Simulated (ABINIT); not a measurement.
# AlRh (P1) in ABINIT: convergence with pawecutdg

Aim: find how far pawecutdg must go before the results for AlRh settle, at RPBE. This setting moves, with any that are tied to it; all else stays.

All numbers are computed with ABINIT 10.8.3 (patched build); they aren't measurements. Logs are shortened: lines on timing, memory, paths and dates and some standing lists are left out, and cuts for length are marked. The log counts tension as positive stress, the text compression.

## 1. The cell of the first run

The typed cell holds 2 atoms: a = 2.977 Å, b = 2.977 Å, c = 2.977 Å, α = 90.00°, β = 90.00°, γ = 90.00°.

The cell comes from a database or a generator and needn't be the stable form of this composition.

The cell isn't the ideal one: atoms moved at random, drawn with an rms of 0.05 Å.

## 2. With pawecutdg 16 Ha

Input file run.abi:

```
# Pseudopotentials
pp_dirpath "./"
pseudos "Rh.GGA_PBE-JTH.xml, Al.GGA_PBE-JTH.xml"

# Structure
acell 2.97732247 2.97732247 2.97732247 Angstrom
rprim
     1.0000000000     0.0000000000     0.0000000000
     0.0000000000     1.0000000000     0.0000000000
     0.0000000000     0.0000000000     1.0000000000
ntypat 2
znucl 45 13
natom 2
typat 1 2
xred
     0.5244490000     0.5227810000     0.5110150000
    -0.0072240000     0.0063910000     0.0015550000
chkprim 0
chksymtnons 0
tolsym 1.0e-6

# Plane-wave basis
ecut 16.0
pawecutdg 16.0
pawxcdev 0

# k points
kptopt 1
ngkpt 9 9 9
nshiftk 1
shiftk 0.0 0.0 0.0

# Exchange and correlation
ixc 15

# Bands and occupations
nband 14
occopt 7
tsmear 0.05 eV

# SCF cycle
nstep 100
tolvrs 1.0e-9

# Output
iomode 3
prtwf 0
prtden 0
prteig 0
prtebands 0
enunit 2
```

Potentials or basis: JTH PAW PBE v2.0.

The run is started by

```
$ abinit run.abi > log 2>&1
```

Run time: 93 s. Hardware: 1 thread of Arm Neoverse V1, shared host; peak memory 0.18 GiB.

The run converged. Its results:

| Property | Result |
| --- | --- |
| Free energy | -3088.2923 eV |
| Pressure | 8.7 GPa |
| Largest force | 0.769 eV/Å |
| Band gap on the k mesh | none (metal or under the smearing width) |
| Valence electrons inside the program's atomic spheres | Rh 15.03; Al 0.79 |

## 3. With pawecutdg 19.2

Edit run.abi of step 2 so:

```diff
@@ -23,3 +23,3 @@
 ecut 16.0
-pawecutdg 16.0
+pawecutdg 19.2
 pawxcdev 0
```

Potentials or basis: JTH PAW PBE v2.0.

The run is started by

```
$ abinit run.abi > log 2>&1
```

Wall time 92 s (1 thread of Arm Neoverse V1, shared host); peak memory 0.18 GiB.

The run converged. Its results:

```yaml
Free_energy: -3088.2924 eV
Pressure: 8.8 GPa
Largest_force: 0.770 eV/Å
Band_gap_on_the_k_mesh: none (metal or under the smearing width)
Valence_electrons_inside_the_program's_atomic_spheres: Rh 15.03; Al 0.79
```

## 4. With pawecutdg 24

Edit run.abi of step 3 so:

```diff
@@ -23,3 +23,3 @@
 ecut 16.0
-pawecutdg 19.2
+pawecutdg 24.0
 pawxcdev 0
```

The run is started by

```
$ abinit run.abi > log 2>&1
```

Run time: 92 s. Hardware: 1 thread of Arm Neoverse V1, shared host; peak memory 0.18 GiB.

Results (log left out):

| Property | Result |
| --- | --- |
| Free energy | -3088.2937 eV |
| Pressure | 8.9 GPa |
| Largest force | 0.780 eV/Å |
| Band gap on the k mesh | none (metal or under the smearing width) |
| Valence electrons inside the program's atomic spheres | Rh 15.03; Al 0.79 |

## 5. With pawecutdg 28.8

Edit run.abi of step 4 so:

```diff
@@ -23,3 +23,3 @@
 ecut 16.0
-pawecutdg 24.0
+pawecutdg 28.8
 pawxcdev 0
```

The run is started by

```
$ abinit run.abi > log 2>&1
```

It took 92 s on 1 thread of Arm Neoverse V1, shared host; peak memory 0.18 GiB.

Results (log left out):

```yaml
Free_energy: -3088.2931 eV
Pressure: 8.8 GPa
Largest_force: 0.767 eV/Å
Band_gap_on_the_k_mesh: none (metal or under the smearing width)
Valence_electrons_inside_the_program's_atomic_spheres: Rh 15.02; Al 0.79
```

## 6. With pawecutdg 35.2

Edit run.abi of step 5 so:

```diff
@@ -23,3 +23,3 @@
 ecut 16.0
-pawecutdg 28.8
+pawecutdg 35.2
 pawxcdev 0
```

Potentials or basis: JTH PAW PBE v2.0.

The run is started by

```
$ abinit run.abi > log 2>&1
```

It took 93 s on 1 thread of Arm Neoverse V1, shared host; peak memory 0.18 GiB.

Results (log left out):

```yaml
Free_energy: -3088.2930 eV
Pressure: 8.8 GPa
Largest_force: 0.768 eV/Å
Band_gap_on_the_k_mesh: none (metal or under the smearing width)
Valence_electrons_inside_the_program's_atomic_spheres: Rh 15.03; Al 0.79
```

## 7. With pawecutdg 43.2

Edit run.abi of step 6 so:

```diff
@@ -23,3 +23,3 @@
 ecut 16.0
-pawecutdg 35.2
+pawecutdg 43.2
 pawxcdev 0
```

The run is started by

```
$ abinit run.abi > log 2>&1
```

It took 100 s on 1 thread of Arm Neoverse V1, shared host; peak memory 0.18 GiB.

It converged, with:

```
Free energy                                           : -3088.2929 eV
Pressure                                              : 8.8 GPa
Largest force                                         : 0.773 eV/Å
Band gap on the k mesh                                : none (metal or under the smearing width)
Valence electrons inside the program's atomic spheres : Rh 15.03; Al 0.79
```

## 8. With pawecutdg 52.8

Edit run.abi of step 7 so:

```diff
@@ -23,3 +23,3 @@
 ecut 16.0
-pawecutdg 43.2
+pawecutdg 52.8
 pawxcdev 0
```

Potentials or basis: JTH PAW PBE v2.0.

The run is started by

```
$ abinit run.abi > log 2>&1
```

run.abo:

```text
.Version 10.8.3 of ABINIT
 Symmetries : space group P1 (#  1); Bravais aP (primitive triclinic)
================================================================================
 Values of the parameters that define the memory need of the present run
     intxc =       0    ionmov =       0      iscf =      17    lmnmax =      18
     lnmax =       6     mgfft =      24  mpssoang =       3    mqgrid =    3001
     natom =       2  nloc_mem =       2    nspden =       1   nspinor =       1
    nsppol =       1      nsym =       1    n1xccc =       1    ntypat =       2
    occopt =       7   xclevel =       2
       mpw =         553          nfft =       13824          nkpt =         365
 PAW method is used; the additional fine FFT grid is defined by:
   mgfftf=        40    nfftf =     64000
================================================================================
================================================================================

--------------------------------------------------------------------------------
------------- Echo of variables that govern the present computation ------------
--------------------------------------------------------------------------------
 -outvars: echo values of preprocessed input variables --------
            acell      5.6263240568E+00  5.6263240568E+00  5.6263240568E+00 Bohr
              amu      1.02905500E+02  2.69815390E+01
          chkprim           0
      chksymtnons           0
             ecut      1.60000000E+01 Hartree
           enunit           2
                       outvar_i_n : Printing only first  50 k-points.
              ixc          15
                       outvar_i_n : Printing only first  50 k-points.
         kptrlatt        9    0    0      0    9    0      0    0    9
          kptrlen      5.06369165E+01
            natom           2
            nband          14
            ngfft          24      24      24
          ngfftdg          40      40      40
             nkpt         365
            nstep         100
             nsym           1
           ntypat           2
[... 196 lines left out ...]
kinetic             :  1.61176662746056E+01
hartree             :  2.87499822387194E+01
xc                  : -6.28296266634031E+00
Ewald energy        : -8.23824983788282E+01
psp_core            :  2.06245980657225E+00
local_psp           : -9.31409174982315E+01
PAW spherical_terms :  2.13836324899065E+01
internal            : -1.13492637733596E+02
'-kT*entropy'       : -2.13639942827154E-05
total_energy        : -1.13492659097591E+02
total_energy_eV     : -3.08829258278799E+03
...

--- !EnergyTermsDC
iteration_state     : {dtset: 1, }
comment             : '"Double-counting" decomposition of free energy'
band_energy         : -7.15872825814569E+00
Ewald energy        : -8.23824983788282E+01
psp_core            :  2.06245980657225E+00
xc_dc               : -2.71303886027184E+01
PAW spherical_terms :  1.11650894646176E+00
internal            : -1.13492646486658E+02
'-kT*entropy'       : -2.13639942827154E-05
total_energy_dc     : -1.13492667850653E+02
total_energy_dc_eV  : -3.08829282097094E+03
...

--- !EnergyTermsWithPAWCore
iteration_state     : {dtset: 1, }
comment             : 'Components of total free energy, including PAW core contributions'
Total energy        : -5.02766450623228E+03
Total energy DC     : -5.02766451498534E+03
Total energy (eV)   : -1.36809720794296E+05
Total energy DC (eV): -1.36809721032479E+05
...

 Cartesian components of stress tensor (hartree/bohr^3)
  sigma(1 1)= -2.89754843E-04  sigma(3 2)= -7.75596148E-06
  sigma(2 2)= -3.00944618E-04  sigma(3 1)= -1.48542481E-05
  sigma(3 3)= -3.06845599E-04  sigma(2 1)= -2.56408098E-05

-Cartesian components of stress tensor (GPa)         [Pressure=  8.8022E+00 GPa]
- sigma(1 1)= -8.52488180E+00  sigma(3 2)= -2.28188265E-01
- sigma(2 2)= -8.85409636E+00  sigma(3 1)= -4.37027068E-01
- sigma(3 3)= -9.02770919E+00  sigma(2 1)= -7.54378669E-01

== END DATASET(S) ==============================================================
================================================================================

 -outvars: echo values of variables after computation  --------
            acell      5.6263240568E+00  5.6263240568E+00  5.6263240568E+00 Bohr
           etotal     -1.1349266785E+02
            fcart     -1.2804397421E-02 -6.7626679494E-03 -3.9206623750E-03
                       1.2804397421E-02  6.7626679494E-03  3.9206623750E-03
           strten     -2.8975484293E-04 -3.0094461828E-04 -3.0684559852E-04
                      -7.7559614788E-06 -1.4854248106E-05 -2.5640809788E-05
           xangst      1.5614537921E+00  1.5564876182E+00  1.5214564420E+00
                      -2.1508177523E-02  1.9028067906E-02  4.6297364409E-03
             xred      5.2444900000E-01  5.2278100000E-01  5.1101500000E-01
                      -7.2240000000E-03  6.3910000000E-03  1.5550000000E-03
 Calculation completed.
```

Run time: 99 s. Hardware: 1 thread of Arm Neoverse V1, shared host; peak memory 0.19 GiB.

Results:

```
Free energy                                           : -3088.2928 eV
Pressure                                              : 8.8 GPa
Largest force                                         : 0.771 eV/Å
Band gap on the k mesh                                : none (metal or under the smearing width)
Valence electrons inside the program's atomic spheres : Rh 15.03; Al 0.79
```

## 9. Summary

```tsv
pawecutdg	energy less the tightest run, at zero smearing (meV/atom)	pressure (GPa)	largest force (eV/Å)	SCF cycles	CPU time (s)	peak memory (GiB)
16 Ha	0.24	8.72	0.769	12	93	0.18
19.2	0.20	8.76	0.770	12	92	0.18
24	-0.43	8.88	0.780	12	92	0.18
28.8	-0.13	8.79	0.767	12	92	0.18
35.2	-0.08	8.81	0.768	12	93	0.18
43.2	-0.04	8.83	0.773	13	100	0.18
52.8	0.00	8.80	0.771	13	99	0.19
```

Against the tightest run, the energy stays within 1 meV/atom from 16 Ha on; the pressure stays within 0.1 GPa from 16 Ha on; the largest force stays within 0.005 eV/Å from 28.8 on. The tightest run that finished is the yardstick and may itself not be fully converged.

Caveats: the PAW data sets were made with another functional, which shifts forces and pressure a little.
